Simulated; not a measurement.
## Strain response of TiS

All numbers below come from DFT PBEsol, scalar-relativistic, plane waves, PAW. (420 eV cutoff, 15×15×14 k-mesh, Gaussian smearing of 0.10 eV, no spin polarisation)

Reference structure (relaxed):

```
CELL_PARAMETERS angstrom
3.22051 0.00000 0.00000
-1.61025 2.78904 0.00000
0.00000 0.00000 3.18547
ATOMIC_POSITIONS crystal
Ti 0.66667 0.33333 0.00000
S 0.00000 0.00000 0.50000
```

Deformation: c alone is stretched, the rest of the cell is held and the atoms relax, all within the symmetry that the strain leaves. Energies are extrapolated to zero smearing. Stress is positive in compression, on the Cartesian axes of the cell above.

```
strain (%)  ΔE (meV/atom) a (Å) b (Å) c (Å)  σxx (GPa)  σyy (GPa)  σzz (GPa)
      -6.0              ?  3.221  3.221  2.994          ?          ?          ?
      -4.0           27.6  3.221  3.221  3.058       4.60       4.60      16.05
      -2.0              ?  3.221  3.221  3.122          ?          ?          ?
      +0.0            0.0  3.221  3.221  3.185       0.00       0.00      -0.01
      +2.0            6.1  3.221  3.221  3.249      -1.88      -1.88      -6.68
      +4.0           23.4  3.221  3.221  3.313      -3.49      -3.49     -12.63
      +6.0           50.8  3.221  3.221  3.377      -4.84      -4.84     -17.94
```

Task: Fill in the row at -6.0 %.

Result: ΔE 64.8 meV/atom; σxx 7.37 GPa; σyy 7.37 GPa; σzz 25.70 GPa.

Task: Fill in the row at -2.0 %.

Result: ΔE 6.6 meV/atom; σxx 2.15 GPa; σyy 2.15 GPa; σzz 7.53 GPa.

Time and hardware: 7 of the runs behind this (PBEsol single point; inputs of 2 atoms) took 4.8 to 7.9 s of wall time each (median 5.8 s), on one thread (processor not recorded). The program was a development build.
